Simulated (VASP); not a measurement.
Runs of VASP 6.6.1 on VW7Se16 (a cell with a defect). The cell holds a defect, 24 atoms: a = 6.580 Å, b = 6.580 Å, c = 12.970 Å, α = 90.00°, β = 90.00°, γ = 120.00°. 

```csv
task,level,U,fixed moment (μB),cell,k mesh,grid for exact exchange (PRECFOCK),screening parameter,mesh quality,pressure (GPa),moment (μB),largest force (eV/Å)
relaxation of the atoms,PBEsol+U,V d U = 3 eV,1,"atoms relaxed from: atoms moved at random, drawn with an rms of 0.05 Å",3 × 3 × 1,-,-,coarse,0.0,1.00,0.01
single point,PBEsol+U,V d U = 3 eV,-,as given,3 × 3 × 1,-,-,coarse,-0.2,(a),0.06
single point,PBEsol+U,V d U = 3 eV,1,as given,4 × 4 × 2,-,-,not flagged,-0.2,1.00,0.05
single point,PBEsol+U,V d U = 5 eV,1,as given,3 × 3 × 1,-,-,coarse,0.5,1.00,0.23
single point,PBEsol,-,1,as given,3 × 3 × 1,-,-,coarse,-0.4,1.00,0.17
single point,HSE06,-,1,as given,2 × 2 × 1,Fast,0.2 1/A,coarse,-0.6,1.00,(b)
```

Alike in all rows: potentials or basis VASP PAW PBE potentials, release 64 (V_sv, W_sv, Se); spin collinear, ferromagnetic start; cutoff (eV) 350; smearing gaussian 0.03 eV.

Task: Estimate the missing entries.

Result: (a) 0.33; (b) 0.41.

Caveats: some runs use coarse meshes; the PAW data sets were made with another functional, which shifts forces and pressure a little; the total moment is fixed, so each spin has its own Fermi level (some runs).

Wall time of the runs with 24 atoms in the input: PBEsol single point, 3.5 min; PBEsol+U single point (3 runs), 4 to 12 min each; PBEsol+U relaxation, 21 min; HSE06 single point, 1.9 h. They ran on 4 MPI ranks of Intel Xeon Platinum 8259CL (Skylake/Cascade Lake). Launch command: `mpirun -np 4 vasp_std > vasp.out`. Each time covers all that its run computed. The hosts were shared with other jobs, which can slow a run.
